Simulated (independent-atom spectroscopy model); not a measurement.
# Photoelectron survey of Ba₄NaB₃N₆

Material: Ba₄NaB₃N₆, density 4.611 g/cm³ (from a cell in the Crystallography Open Database). Simulated survey. Each area is atoms × Dirac-Hartree-Slater cross section × dipole angular factor (unpolarised light) × TPP-2M mean free path, with flat transmission and tabulated elemental binding energies, so there are no chemical shifts. The TPP-2M gap parameter is set to 0, which shortens the paths if the solid is an insulator. Listed are full shells bound by more than 14 eV, with kinetic energy above 150 eV and area above 1 % of the strongest (a doublet is listed only if both partners pass the cuts on binding and kinetic energy, and then whole if its stronger partner passes 1 %); Auger lines and the 2s levels of N, O and F are left out, and shallow levels are bands in real solids.

Conditions: photon energy 1486.7 eV, 45° between source and analyser.

```csv
binding energy (eV),assignment,relative intensity
14.8,Ba 5p3/2,2.5
17.0,Ba 5p1/2,1.3
30.3,Ba 5s,1.3
89.9,Ba 4d5/2,22.1
92.6,Ba 4d3/2,15.3
178.6,Ba 4p3/2,15.7
188.0,B 1s,2.0
192.0,Ba 4p1/2,7.6
253.5,Ba 4s,6.0
401.6,N 1s,12.8
780.5,Ba 3d5/2,100.0
795.7,Ba 3d3/2,68.2
1063.0,Ba 3p3/2,31.6
1070.8,Na 1s,5.1
1137.0,Ba 3p1/2,12.9
1293.0,Ba 3s,5.7
```

Question: How do the shares of the listed intensity compare with the atomic fractions?

Answer: Ba: 93.6 % of the intensity, 28.6 % of the atoms; N: 4.1 % of the intensity, 42.9 % of the atoms; Na: 1.7 % of the intensity, 7.1 % of the atoms; B: 0.6 % of the intensity, 21.4 % of the atoms. Subshell cross sections and mean free paths differ from peak to peak.
